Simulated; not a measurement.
## Compressing NbN: a fit and a missing row

NbN, P6_3/mmc, a = 2.983 Å, c = 5.569 Å. This isn't the usual stable structure of the compound. The program: PBE, PAW, 420 eV, Γ-centred 18×18×8 mesh on 4 atoms, Gaussian smearing 0.10 eV; no spin polarisation. Shape and atoms are relaxed at each volume; pressure is positive in compression.

| V (Å³/atom) | P (GPa) |
| --- | --- |
| 9.443 | 53.18 |
| 9.765 | 36.51 |
| 10.087 | 22.33 |
| 10.409 | ? |
| 10.731 | 0.00 |
| 11.053 | -8.74 |
| 11.375 | -16.18 |
| 11.804 | -24.39 |

**Question.** Take V0 = 10.731 Å³/atom, fit the third-order Birch–Murnaghan form to the other rows, and predict the missing pressure.

**Answer.** With the Eulerian strain f = ½[(V0/V)^(2/3) − 1] and y = P/[3f(1 + 2f)^(5/2)], the form is the line y = B0 + 1.5 B0 (B0′ − 4) f. Rows (f, y): 0.04449, 322.0; 0.03245, 320.5; 0.02106, 318.8; -0.00976, 313.6; -0.01905, 312.0; -0.03078, 309.6. Means f = 0.006402, y = 316.08; Σ(Δf)² = 0.004636, ΣΔfΔy = 0.7653; the slope is their ratio. y = 315.0 + 165.1 f GPa, so B0 = 315.0 GPa and B0′ = 4 + 2 × (165.1)/(3 × 315.0) = 4.35. At V = 10.409, f = 0.01026, y = 316.69 and P = 10.26 GPa. The run gave 10.27 GPa, so the fit is 0.01 GPa too low, within the rms miss on the fitted rows (0.03 GPa).

Wall time of the runs with 4 atoms in the input, where recorded: PBE fixed-volume relaxation (7 runs), 15 to 18 s each; PBE cell relaxation, 62 s. They ran on one thread of Arm Neoverse V2. Each time covers all that its run computed. The hosts were shared with other jobs. The program was a development build.
